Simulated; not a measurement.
# SiO₂: enthalpy against pressure

SiO₂, Ama2, a = 8.253 Å, b = 8.763 Å, c = 4.958 Å. This isn't the usual stable structure of the compound. The program: LDA, PAW, 420 eV, Γ-centred 4×6×6 mesh on 12 atoms, Gaussian smearing 0.02 eV; no spin polarisation. Cell and atoms are relaxed at each pressure, and no other structure is tried, so the rows at high pressure may lie past a change of phase. y is the enthalpy over the state at zero pressure; there V0 = 14.938 Å³/atom. The pressures are the targets, met within 0.05 GPa.

```
P (GPa) y (eV/atom)
   -2.0            ?
    0.0       0.0000
    2.0       0.1785
    5.0       0.4242
   10.0       0.7978
   20.0       1.4689
```

Task: Fit y = c1 P + c2 P² + c3 P³ to the other rows, say what c1 and c2 mean, and predict the missing value.

Result: Least squares on the rows shown. y = 0.091587 P − 0.0014584 P² + 2.7567×10⁻⁵ P³. Since dH/dP = V, c1 is V0: 0.091587 eV/GPa × 160.2 = 14.672 Å³ against 14.938; c2 = −V0/(2B0) gives B0 = 31 GPa, where a Birch–Murnaghan fit to the volumes of the same runs (not shown) gives 22 GPa: a cubic over this range folds the higher terms into c2. Above P = −c2/(3 c3) = 18 GPa the cubic's slope, the volume, would rise with pressure, so the form fails there. At P = -2.0 the fit asked for gives -0.1892 eV/atom. The run gave -0.1964 eV/atom, so the fit is 0.0072 eV/atom too high, 0.43 % of the span of the series, against an rms of 0.0006 eV/atom on the fitted rows. The row lies outside the fitted range. With a term in P⁴ added, a fit to the same known rows (none to spare) predicts -0.1947 eV/atom, so most of the miss is curvature that the known rows already hold.

Cost: 6 runs of about 51 core-minutes in all, on Intel Xeon Processor @ 2.50GHz (Skylake/Cascade Lake) (shared hosts).